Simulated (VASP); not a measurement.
A run of VASP 6.6.1 is set up as follows.

POSCAR

```
SiC
1.0
    0.0000000000      2.1790000000      2.1790000000
    2.1790000000      0.0000000000      2.1790000000
    2.1790000000      2.1790000000      0.0000000000
Si C
1 1
Direct
    0.0000000000      0.0000000000      0.0000000000
    0.7500000000      0.7500000000      0.7500000000
```

The input INCAR.step1:

```
  ALGO = Normal
  EDIFF = 1E-6
  ENCUT = 520
  GGA = PE
  ISIF = 2
  ISMEAR = -1
  LASPH = True
  LCHARG = True
  LREAL = False
  LWAVE = False
  NELM = 100
  PREC = Accurate
  SIGMA = 0.05
```

The input KPOINTS.step1:

```
k-points
0
Gamma
  10 10 10
```

INCAR.step2

```
  ALGO = Normal
  EDIFF = 1E-6
  ENCUT = 520
  GGA = PE
  ICHARG = 11
  ISIF = 2
  ISMEAR = 0
  LASPH = True
  LCHARG = False
  LREAL = False
  LWAVE = False
  NELM = 100
  PREC = Accurate
  SIGMA = 0.05
```

Contents of KPOINTS.step2:

```
path GXWKGLUWLK,UX
10
line-mode
reciprocal
 0.0000000000  0.0000000000  0.0000000000  G
 0.5000000000  0.0000000000  0.5000000000  X

 0.5000000000  0.0000000000  0.5000000000  X
 0.5000000000  0.2500000000  0.7500000000  W

 0.5000000000  0.2500000000  0.7500000000  W
 0.3750000000  0.3750000000  0.7500000000  K

 0.3750000000  0.3750000000  0.7500000000  K
 0.0000000000  0.0000000000  0.0000000000  G

 0.0000000000  0.0000000000  0.0000000000  G
 0.5000000000  0.5000000000  0.5000000000  L

 0.5000000000  0.5000000000  0.5000000000  L
 0.6250000000  0.2500000000  0.6250000000  U

 0.6250000000  0.2500000000  0.6250000000  U
 0.5000000000  0.2500000000  0.7500000000  W

 0.5000000000  0.2500000000  0.7500000000  W
 0.5000000000  0.5000000000  0.5000000000  L

 0.5000000000  0.5000000000  0.5000000000  L
 0.3750000000  0.3750000000  0.7500000000  K

 0.6250000000  0.2500000000  0.6250000000  U
 0.5000000000  0.0000000000  0.5000000000  X
```

Potentials or basis: VASP PAW PBE potentials, release 64 (Si, C).

Run with:

```sh
$ cat potpaw_PBE.64/Si/POTCAR potpaw_PBE.64/C/POTCAR > POTCAR
$ cp INCAR.step1 INCAR
$ cp KPOINTS.step1 KPOINTS
$ mpirun -np 1 vasp_std > vasp.out
$ cp INCAR.step2 INCAR
$ cp KPOINTS.step2 KPOINTS
$ mpirun -np 1 vasp_std > vasp.out
```

(1) What does it give for the band gap along the path?

(2) Estimate the band gap on the k mesh.

## Answers

(1) 1.36 eV, indirect (least direct gap 4.54 eV).

(2) 1.36 eV, indirect (least direct gap 4.54 eV).

Caveat: the log is that of the step along the path at fixed density, whose energy, stress, charges and moments have no meaning.

**Measured values to compare with.**

“Insight into the structural, elastic and electronic properties of a new orthorhombic 6O-SiC polytype”, 2020, pmc:7200658 quotes, for a bulk crystal of SiC: band gap 2.4 eV (indirect).

Measured gap of SiC: 2.4 eV (indirect; quoted in “Insight into the structural, elastic and electronic properties of a new orthorhombic 6O-SiC polytype”, 2020, pmc:7200658). This calculation gives 1.36 eV (-1.04 eV). The value is that of PBE, without temperature or zero-point motion. Semilocal functionals fall short of measured gaps as a rule.

Timing: the PBE band structure behind this (2 atoms in its input) took 32 s on one MPI rank of AMD EPYC 7571. The host was shared with other jobs.
